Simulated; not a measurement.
**HgPt under strain**

The calculation used DFT PBEsol, scalar-relativistic, plane waves, PAW. Settings: 420 eV cutoff, 14×14×12 k-mesh, Gaussian smearing of 0.10 eV, no spin polarisation.

Starting point, cell and atoms relaxed:

```
CELL_PARAMETERS angstrom
2.97710 0.00000 0.00000
0.00000 2.97710 0.00000
0.00000 0.00000 3.87180
ATOMIC_POSITIONS crystal
Hg 0.00000 0.00000 0.00000
Pt 0.50000 0.50000 0.50000
```

Deformation: uniaxial strain along c, with the lengths of a and b and the atoms relaxed and the angles held, all within the symmetry that the strain leaves. Energies are extrapolated to zero smearing.

Spin–orbit coupling is left out, which can shift energies with elements as heavy as these.

| strain (%) | ΔE (meV/atom) | a (Å) | b (Å) | c (Å) |
| --- | --- | --- | --- | --- |
| -3.0 | 4.0 | 3.017 | 3.017 | 3.756 |
| -2.0 | 1.7 | 3.003 | 3.003 | 3.794 |
| -1.0 | 0.4 | 2.990 | 2.990 | 3.833 |
| +0.0 | 0.0 | 2.977 | 2.977 | 3.872 |
| +1.0 | 0.5 | 2.965 | 2.965 | 3.911 |
| +2.0 | 1.9 | 2.952 | 2.952 | 3.949 |
| +3.0 | 4.1 | 2.940 | 2.940 | 3.988 |

Problem. What stiffness (1/V) d²E/dε² at zero strain does a cubic fit over all points give?

Solution. A cubic fit gives (1/V) d²E/dε² = 85 GPa at zero strain (Young's modulus along this axis, angles held).

Problem. How does the free axis a answer a small strain?

Solution. Between the innermost points its strain is -0.43 times the applied one.

Wall-clock times with 2 atoms in the input, where recorded: PBEsol single point, 6.9 s; PBEsol cell relaxation (6 runs), 31 to 43 s each. They ran on one thread (processor not recorded). The times give a sense of scale, and aren't a controlled comparison. The program was a development build.
